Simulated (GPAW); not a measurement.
CuPd:

```
Pd Cu
1.0
     1.51733   -2.19697    0.00000
     1.51733    2.19697    0.00000
     0.00000    0.00000    4.18800
Pd Cu
1 1
Direct
  0.50000 0.50000 0.50000
  0.00000 0.00000 0.00000
```

The cell comes from a database or a generator and needn't be the stable form of this composition.

- Program: GPAW 26.7.0
- Task: relaxation of cell and atoms
- Functional: PBEsol
- Potentials or basis: PAW data sets generated in the run's folder for this functional
- Cutoff: 600 eV
- Basis: pw
- k mesh: 8 × 8 × 5
- Occupations: fermi-dirac, width 0.05 eV
- Spin: no spin polarisation

At the start: pressure -7.4 GPa; volume 13.96 Å³/atom.

How do energy, volume and symmetry change on relaxing?

Over 14 steps the energy falls by 20.0 meV/atom and the volume is 13.33 Å³/atom (-4.5 %); space group Cmmm (No. 65, to 0.05 Å).

Step by step:
| step | energy change (eV) | largest force (eV/Å) | pressure (GPa) | volume (Å³) |
| --- | --- | --- | --- | --- |
| 1 | 0.0000 | 0.0000 | -7.44 | 27.92 |
| 2 | -0.0154 | 0.0000 | -5.45 | 27.54 |
| 3 | -0.0308 | 0.0000 | 0.52 | 26.56 |
| 4 | -0.0310 | 0.0000 | 0.00 | 26.63 |
| 5 | -0.0310 | 0.0000 | -0.06 | 26.64 |
| 6 | -0.0324 | 0.0000 | -1.12 | 26.81 |
| 7 | -0.0343 | 0.0000 | -2.32 | 27.00 |
| 8 | 0.0039 | 0.0000 | -3.27 | 27.36 |
| 9 | -0.0362 | 0.0000 | -1.82 | 26.92 |
| 10 | -0.0375 | 0.0000 | -1.45 | 26.87 |
| 11 | -0.0378 | 0.0000 | 0.61 | 26.59 |
| 12 | -0.0398 | 0.0000 | -0.31 | 26.70 |
| 13 | -0.0399 | 0.0000 | -0.08 | 26.67 |
| 14 | -0.0399 | 0.0000 | 0.02 | 26.65 |

Final structure:
```cif
data_structure
_symmetry_space_group_name_H-M 'P 1'
_symmetry_Int_Tables_number 1
_cell_length_a 2.6302
_cell_length_b 2.6302
_cell_length_c 4.2795
_cell_angle_alpha 90.000
_cell_angle_beta 90.000
_cell_angle_gamma 115.813
_cell_volume 26.65
loop_
_atom_site_label
_atom_site_type_symbol
_atom_site_fract_x
_atom_site_fract_y
_atom_site_fract_z
_atom_site_occupancy
Pd1 Pd 0.50000 0.50000 0.50000 1
Cu1 Cu 0.00000 0.00000 0.00000 1
```

Caveat: with these Cu and Au data sets, volumes or pressures lay over 1.5 % or 2 GPa off other programs in two to four cells of ten; the real-space grid changes only in steps as the cell moves.

Cost: the PBEsol cell relaxation behind this (2 atoms in its input) needed 4.5 min (wall time) on one thread of Arm Neoverse V2. The host was shared with other jobs, which can slow a run.
